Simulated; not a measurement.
# How far is PAW off for SrTl?

```xyz
2
Lattice="4.0320 0.0000 0.0000 0.0000 4.0320 0.0000 0.0000 0.0000 4.0320" Properties=species:S:1:pos:R:3 pbc="T T T"
Sr    0.0000    0.0000    0.0000
Tl    2.0160    2.0160    2.0160
```

Atom numbers follow the list: Sr1, Tl2.

The conventional cell has a = 4.032 Å, b = 4.032 Å, c = 4.032 Å, α = 90.00°, β = 90.00°, γ = 90.00°. Sr (atom 1) has 8 Tl at 3.49 Å as nearest neighbours. Tl (atom 2) is surrounded by 8 Sr at 3.49 Å.

The cell is COD entry 1540774, as deposited and not checked against the literature; nothing was relaxed. It is an old determination, and later ones may differ.

No spin–orbit coupling, which matters for the heavy atoms here.

All numbers are computed: DFT, PBE, PAW with the program's default frozen-core files, scalar-relativistic; DFT, PBE, all-electron LAPW, scalar-relativistic.

For PAW: a Γ-centred 8×8×8 k mesh, Fermi–Dirac smearing of 0.05 eV, cutoff 420 eV, no spin polarisation. LAPW targets a basis error of 0.5 meV/atom. The runs share mesh, smearing and spin set-up. Plane-wave (PAW) pressures include the program's estimate of the Pulay term.

Stress and pressure are positive in compression.

Levels count from the Fermi level.

PAW results:

```
                      quantity     PAW
                pressure (GPa)    1.69
highest filled level at Γ (eV)  -7.878
  lowest empty level at Γ (eV)   1.247
highest filled level at M (eV)  -0.820
  lowest empty level at M (eV)   0.980
highest filled level at X (eV)  -2.967
  lowest empty level at X (eV)   1.623
```

Problem. What does all-electron LAPW give for the same quantities?

Solution. 
```
                      quantity    LAPW
                pressure (GPa)    1.69
highest filled level at Γ (eV)  -7.878
  lowest empty level at Γ (eV)   1.248
highest filled level at M (eV)  -0.820
  lowest empty level at M (eV)   0.981
highest filled level at X (eV)  -2.967
  lowest empty level at X (eV)   1.623
```

Of two timed runs behind this (inputs of 2 atoms), the shorter needed 21 s of wall time and the longer 41 s, on one thread of Intel Xeon Platinum 8175M (Skylake/Cascade Lake). Launch command: `dft run input.yaml --threads 1 --pin off --max-ram 2048MiB --backend cpu --events-out ev --progress --plain --runs-dir out`. The hosts were shared, and the program was a development build.
